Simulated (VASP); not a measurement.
A run of VASP 6.6.1 is set up as follows.

The input INCAR:

```
ALGO = Fast
EDIFF = 1E-7
ENCUT = 520
GGA = PE
ISIF = 2
ISMEAR = 0
LASPH = T
LCHARG = T
LELF = T
LREAL = F
LVHAR = T
LWAVE = F
NBANDS = 20
NELM = 100
PREC = Accurate
SIGMA = 0.15
```

The input KPOINTS:

```
k-points
0
Gamma
  14 14 14
```

Contents of POSCAR:

```
TiRh
1.0
    3.1095154755      0.0000000000      0.0000000000
    0.0000000000      3.1095154755      0.0000000000
    0.0000000000      0.0000000000      3.1095154755
Ti Rh
1 1
Direct
    0.4351024294      0.5000000000      0.5000000000
    0.0301874260      0.0000000000      0.0000000000
```

Potentials or basis: VASP PAW PBE potentials, release 64 (Ti_sv, Rh_pv).

Launch:

```bash
$ cat potpaw_PBE.64/Ti_sv/POTCAR potpaw_PBE.64/Rh_pv/POTCAR > POTCAR
$ mpirun -np 1 vasp_std > vasp.out
```

Task: What does it give for the largest force?

Result: 1.236 eV/Å.

Task: Estimate the pressure.

Result: 4.8 GPa.

Forces on the atoms (eV/Å):
```
Ti   1.236  0.000  0.000
Rh  -1.236  0.000  0.000
```

Caveat: forces of over 1 eV/Å show positions far from the minimum, so gaps and moduli don't describe the material at rest.

Time and hardware: the PBE single point behind this (2 atoms in its input) took 3.2 min on one MPI rank of Intel Xeon Platinum 8488C (Sapphire Rapids). The host was shared with other jobs, which can slow a run.
